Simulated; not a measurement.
## Structures of IrO2: which is lowest?

Plane-wave DFT with scalar-relativistic PAW potentials, cutoff 420 eV, Γ-centred meshes chosen by cell and gap, Gaussian smearing with energies taken to zero width. Every cell was relaxed (cell and atoms) in a run of its own, within the symmetry of its start. Functional: PBE.

Relaxed structures (starts from databases or built by putting these elements on another compound's sites):
A. I4_1/amd, 6 atoms in the computed cell, a = 3.916 Å, c = 9.730 Å; sites (symmetry × multiplicity) Ir -4m2 × 4, O 2mm. × 8; start: built
B. P4_2/mnm, 6 atoms in the computed cell, a = 4.529 Å, c = 3.180 Å; sites (symmetry × multiplicity) Ir m.mm × 2, O m.2m × 4; start: database
C. Fm-3m, 3 atoms in the computed cell, a = 4.954 Å; sites (symmetry × multiplicity) Ir m-3m × 4, O -43m × 8; start: built

Task: Rank them by energy. Could pressure change the order?

Result:
```csv
structure,group,E − E(lowest) (meV/atom),V (Å³/atom),gap on mesh (eV)
B,P4_2/mnm,0.0,10.87,0.00
A,I4_1/amd,270,12.43,0.00
C,Fm-3m,427,10.13,0.00
```

B is lowest, 270 meV/atom under A. C is denser by 0.74 Å³/atom, so pressure favours it: ΔE/ΔV, with ΔE in eV and 1 eV/Å³ = 160.2 GPa, gives about 93 GPa for equal enthalpy if both cells were rigid; at such pressures compression changes ΔV much, so this is a scale only. Other structures may lie lower than all of these, and vibrations aren't counted.

Spin-orbit coupling is left out, which matters for the bands of heavy elements. Spin polarisation was left out, and a magnetic state may lie lower.

Cost: 3 timed runs behind this (PBE cell relaxation; inputs of 3 to 6 atoms) took 5.6 s to 1.8 min of wall time each, on one thread of Arm Neoverse V2 or Intel Xeon Platinum 8488C (Sapphire Rapids). Launch command: `dft run input.yaml --threads 1 --pin off --max-ram 2560MiB --backend cpu --events-out ev --progress --plain --runs-dir out`. The hosts were shared with other jobs. The program was a development build.
